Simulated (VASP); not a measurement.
P2Ru:

```xyz
6
Lattice="5.1169 0.0000 0.0000 0.0000 5.8915 0.0000 0.0000 0.0000 2.8709" Properties=species:S:1:pos:R:3 pbc="T T T"
P     0.8274    2.1958    0.0000
P     4.2895    3.6957    0.0000
P     3.3859    0.7500    1.4354
P     1.7310    5.1415    1.4354
Ru    0.0000    0.0000    0.0000
Ru    2.5585    2.9457    1.4354
```

| Quantity | Value |
| --- | --- |
| Program | VASP 6.6.1 |
| Task | relaxation of cell and atoms |
| Functional | PBE |
| Potentials or basis | VASP PAW PBE potentials, release 64 (P, Ru) |
| Cutoff | 300 eV |
| k mesh | 3 × 3 × 5 |
| Occupations | gaussian, width 0.03 eV |
| Spin | no spin polarisation |

At the start: pressure 3.1 GPa; volume 14.42 Å³/atom.

Task: How do energy, volume and symmetry change on relaxing?

Result: Over 8 steps the energy falls by 2.4 meV/atom and the volume is 14.66 Å³/atom (+1.6 %); space group Pnnm (No. 58, to 0.05 Å).

The path:
| step | energy change (eV) | largest force (eV/Å) | pressure (GPa) | volume (Å³) |
| --- | --- | --- | --- | --- |
| 1 | 0.0000 | 0.0600 | 3.15 | 86.55 |
| 2 | 0.0209 | 0.1255 | -4.78 | 90.15 |
| 3 | -0.0133 | 0.0260 | -0.07 | 87.91 |
| 4 | -0.0133 | 0.0249 | -0.01 | 87.88 |
| 5 | -0.0143 | 0.0112 | 0.05 | 87.92 |
| 6 | -0.0143 | 0.0099 | 0.07 | 87.92 |
| 7 | -0.0143 | 0.0055 | -0.09 | 87.99 |
| 8 | -0.0144 | 0.0026 | -0.02 | 87.96 |

Final structure:
```
P Ru
1.0
     5.12946    0.00000    0.00000
     0.00000    5.91826    0.00000
     0.00000    0.00000    2.89747
P Ru
4 2
Direct
  0.16178 0.37248 0.00000
  0.83822 0.62752 0.00000
  0.66178 0.12752 0.50000
  0.33822 0.87248 0.50000
  0.00000 0.00000 0.00000
  0.50000 0.50000 0.50000
```

Caveat: the k mesh is coarse (spacing up to 0.44 Å⁻¹), so the values aren't converged; the cutoff is under 1.25 times the usual one of these potentials, so pressure, stress and relaxed cells hold a basis-set (Pulay) error.

Time and hardware: the PBE cell relaxation behind this (6 atoms in its input) needed 43 s of wall time on 2 MPI ranks of Intel Xeon Platinum 8259CL (Skylake/Cascade Lake). The command was `mpirun -np 2 vasp_std > vasp.out`. The host was shared with other jobs.
